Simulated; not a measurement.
ZnO (started from an entry of an open crystallographic database), relaxed with r2SCAN. It is cubic, F-43m (No. 216); a = 4.553 Å in the conventional setting, 11.80 Å³ an atom. Around Zn lie 4 O at 1.97 Å; around O lie 4 Zn at 1.97 Å.

```
Zn O
1.0
     0.00000    2.27640    2.27640
     2.27640    0.00000    2.27640
     2.27640    2.27640    0.00000
Zn O
1 1
Direct
  0.00000 0.00000 0.00000
  0.25000 0.25000 0.25000
```

5 runs of a plane-wave code on this cell differ in the functional (and in the settings that go with it). Levels are in eV from each run's valence top; v1 is the last filled band, c1 the first empty one.

Run A, mean stress +1.7 GPa (compression positive):
```tsv
point	v2	v1	c1	c2
Γ	0.00	0.00	2.41	15.70
X	-2.37	-2.37	6.93	11.40
U	-3.00	-1.84	8.44	10.96
L	-0.86	-0.86	7.53	10.01
W	-3.05	-2.43	9.03	11.48
```

Run B, mean stress +1.5 GPa (compression positive):
```tsv
point	v2	v1	c1	c2
Γ	0.00	0.00	3.10	16.46
X	-2.39	-2.39	7.66	12.16
U	-3.04	-1.86	9.19	11.73
L	-0.87	-0.87	8.26	10.78
W	-3.08	-2.45	9.78	12.24
```

Run C, mean stress +4.9 GPa (compression positive):
```tsv
point	v2	v1	c1	c2
Γ	0.00	0.00	11.19	25.58
X	-2.50	-2.50	15.46	21.42
U	-3.47	-1.97	17.14	20.99
L	-0.92	-0.92	16.91	19.46
W	-3.01	-2.99	17.75	22.11
```

Run D, mean stress -6.1 GPa (compression positive):
```tsv
point	v2	v1	c1	c2
Γ	0.00	0.00	0.64	13.27
X	-2.29	-2.29	5.14	8.82
U	-2.74	-1.76	6.56	8.46
L	-0.83	-0.83	5.38	7.83
W	-3.09	-2.16	7.12	8.84
```

Run E, mean stress -2.1 GPa (compression positive):
```tsv
point	v2	v1	c1	c2
Γ	0.00	0.00	3.42	17.08
X	-2.41	-2.41	7.99	12.72
U	-3.05	-1.87	9.53	12.25
L	-0.88	-0.88	8.70	11.17
W	-3.08	-2.48	10.12	12.82
```

Task: Match the runs to LDA, HSE06, PBE0, r2SCAN0, Hartree-Fock.

Result: A is HSE06, B is PBE0, C is Hartree-Fock, D is LDA, E is r2SCAN0. In order of the gap: LDA 0.64, HSE06 2.41, PBE0 3.10, r2SCAN0 3.42, Hartree-Fock 11.19 eV.

(Simulation; spin polarisation is off.)

The program warns that its thresholds are loose for a hybrid's stress.

The meshes of the hybrids are coarse, so their gaps aren't converged to the digits shown.

Time and hardware: 8 timed runs behind this (inputs of 2 atoms) needed 1.2 to 34 s of wall time each (median 16 s), on 2 threads of Arm Neoverse V1. Of these: LDA single point, 1.2 s; PBE band structure, 1.5 s; PBE relaxation, 2.5 s; PBE0 single point, 26 s; HSE06 single point, 26 s; r2SCAN0 single point, 34 s. Launch command: `dft run input.yaml --threads 2 --pin off --max-ram 2211MiB --backend cpu --events-out ev --progress --plain --runs-dir out`. This isn't a like-for-like benchmark. The hosts were shared with other jobs. The program was a development build.
